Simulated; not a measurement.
## K4BeAs2: input and output

Input file of the program:

```yaml
crystal:
  lattice:
    - [2.822901, 4.889407, 0.0]
    - [-2.822901, 4.889407, 0.0]
    - [0.0, -3.259601, 8.547167]
  atoms:
    - { symbol: Be, position: [0.0, 0.0, 0.0] }
    - { symbol: K, position: [0.37615, 0.37615, 0.12845] }
    - { symbol: K, position: [0.62385, 0.62385, 0.87155] }
    - { symbol: As, position: [0.07985, 0.07985, 0.23955] }
    - { symbol: As, position: [0.92015, 0.92015, 0.76045] }
    - { symbol: K, position: [0.20833, 0.20833, 0.62499] }
    - { symbol: K, position: [0.79167, 0.79167, 0.37501] }
  symmetry: { tolerance: 0.0003 }
kpoints:
  mp_grid: { grid: [5, 5, 5], shift: [0, 0, 0] }
magnetization:
  spin_polarized: false
scf:
  occupations: { method: fermi_dirac, width: 0.0334 }
  lower_state_search: "off"
  max_iter: 200
hamiltonian:
  pseudopotentials: { kind: paw }
  xc: r2scan
basis:
  ecutwfc: 500
  fft_grid_basis: typed
output:
  forces: true
  stress: true
  eigenvalues: true
  bader: true
  populations: true
  elf: true
  write_potential: true
  volumetric_format: npy
  dos:
    e_range: [-12, 8]
    de: 0.05
    projected: { site_lists: { As: [As], Be: [Be], K: [K] } }
  write_density: true
checkpoint:
  read: saved_state
```

Command:

```sh
dft run input.yaml --threads 1 --pin off --max-ram 2560MiB --backend cpu --events-out ev --progress --plain --runs-dir out
```

The saved state is an earlier solution for the same cell, perhaps on another mesh. 

Parts of the output:

```
Warning: crystal.lattice misses the space group found at crystal.symmetry.tolerance 3.0e-4 in a digit that the deck types, which is why this is a warning: making the lattice exact moves one of its numbers by a whole unit of that number's last typed decimal, or more. The operation that it misses by the most changes a squared length by the fraction 8.17e-7.
Pseudopotentials: kind: paw
Pseudopotential: Be, paw, valence charge 2, recommended cutoff 500 eV (meta_gga), Be.paw
Pseudopotential: K, paw, valence charge 9, recommended cutoff 500 eV (meta_gga), K.paw
Pseudopotential: As, paw, valence charge 15, recommended cutoff 500 eV (meta_gga), As.paw
Functional definition: r2SCAN
  exchange = r2scan_x(k0 = k0, k1 = k1, a1 = a1)
  correlation = r2scan_c
Crystal: 7 atoms, lattice volume = 235.941 Å³
Basis set: ecut = 500 eV, 5989 PW (Γ), exchange–correlation on 180×180×288 points (64 copies of the dense FFT grid, shifted against one another)
Bands: 41, of which v1, the nominal top of the filled ones, is band 34 counted from 1 (33 counted from 0)
Symmetry: 12 space group operations
Space group: R-3m (ITA 166), of the structure as read, at distance tolerance 1.9e-3 Å
k-points: 19 of 125
Initial density: read from a saved state, or passed on in memory by an earlier SCF of this step, an earlier step, the calling program or the single point that the run made first
Functional: x = r2scan, c = r2scan; τ floored in thin density (d = 2e-4 eV/Å³)
SCF iter   1: F=-15996.3344 eV  Δρ=5.79e-4  dr2=2.57e-4  dr2_τ=1.74e-4
SCF iter   2: F=-15996.3348 eV  Δρ=3.11e-4  dr2=4.98e-5  dr2_τ=6.23e-5
SCF iter   3: F=-15996.3350 eV  Δρ=1.42e-4  dr2=1.10e-5  dr2_τ=1.17e-5
SCF iter   4: F=-15996.3350 eV  Δρ=1.26e-5  dr2=6.12e-7  dr2_τ=6.80e-8
SCF iter   5: F=-15996.3350 eV  Δρ=7.06e-6  dr2=5.47e-8  dr2_τ=2.05e-8
Free energy (F): -15996.3350 eV
Harris-Foulkes:  -15996.3350 eV  (|F-HF|=2.17e-7)
Internal energy: -15996.3350 eV  (E = F + TS)
E sigma→0 (E₀):  -15996.3350 eV
Fermi energy:    4.4184 eV
--- Per-component energies (eV) ---
  E_band       = -1078.8549
  E_kinetic    = 1241.7343
  E_local      = -7180.6209  (includes V_loc(G=0)·N_el)
  E_nonlocal   = -1284.2665
  E_hartree    = 3344.1375
  E_xc         = -702.4740
  E_vxc        = -935.1114  (∫ρ·V_xc dr)
  E_paw        = -6908.6007  (= ΣΔE_a)
  E_vpaw       = 336.8457  (= ΣTr[D̂ρ^β])
  E_aug_tail   =  0.0000  (compensation charges beyond the density's cutoff)
  E_vtau       = 54.2931  (kinetic-family band-sum trace: ∫τ·v_τ [+ j·A + Jᵃ·Aᵃ] dr)
  E_ewald      = -4502.5331
  E_core_change = -3.7116  (= ΣΔE_core)
  E_smearing   =  0.0000  (= −TS)
--- Stress (GPa, compression-positive) ---
        0.2564       0.0000       0.0000
        0.0000       0.2564       0.0000
        0.0000       0.0000       0.9696
  P = ⅓ Tr σ = 0.4941 GPa (4.941 kbar)
--- Bader charges: 7 sites ---
  site symbol  charge [e]  shift [e]
     0     Be      1.4574     0.0002
     1      K      0.7493     0.0000
     2      K      0.7493     0.0000
     3     As     -2.2335     0.0001
     4     As     -2.2335     0.0001
     5      K      0.7555     0.0000
     6      K      0.7555     0.0000
```

Absolute energies hang on the potentials; compare differences alone.

Origin: a database entry at a rescaled volume.

Run time: the run behind this (7 atoms in its input) took 61 s of wall time on one thread (processor not recorded). The program was a development build.
